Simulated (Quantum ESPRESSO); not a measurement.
## YS under changes of volume

One of the cells (20.653 Å³/atom); the others are scaled copies at fixed shape and fractional positions:

```
Y S
1.0
     0.00000    2.74365    2.74365
     2.74365    0.00000    2.74365
     2.74365    2.74365    0.00000
Y S
1 1
Cartesian
  2.7437 2.7437 2.7437
  0.0000 0.0000 0.0000
```

```yaml
Program: Quantum ESPRESSO 7.5
Functional: PBEsol
Potentials_or_basis: GBRV 1.5 PBEsol
Cutoff: 612 eV
Density_cutoff: 4898 eV
k_mesh: 8 × 8 × 8
Occupations: fermi-dirac, width 0.05 eV
Spin: no spin polarisation
```

```tsv
volume (Å³/atom)	energy over the lowest point (meV/atom)	pressure (GPa)
19.414	14.87	5.3
19.827	4.34	2.8
20.240	0.00	0.5
20.653	?	?
21.066	7.53	-3.4
21.479	18.28	-5.0
21.892	33.05	-6.5
```

Q: What does the run at 20.653 Å³/atom give?

A: Energy over the lowest point 1.26 meV/atom; pressure -1.5 GPa.

Worked out: A Birch-Murnaghan fit of order 3 (a polynomial in V^(-2/3)) to the other rows has its minimum at 20.35 Å³/atom with B0 = V·E''(V) = 104 GPa and B' = 4.4. It gives 1.27 meV/atom at 20.653 Å³/atom, against the run's 1.26, and -dE/dV = -1.5 GPa, against -1.5.

Energies are extrapolated to zero smearing.

Timing: 7 timed runs behind this (PBEsol single point; inputs of 2 atoms) needed 8.5 to 9.2 s of wall time each (median 8.8 s), on 2 MPI ranks of Arm Neoverse V2. Launch command: `OMP_NUM_THREADS=1 mpirun -n 2 pw.x -nk 2 -in pw.in > pw.out`. The hosts were shared with other jobs, which can slow a run.
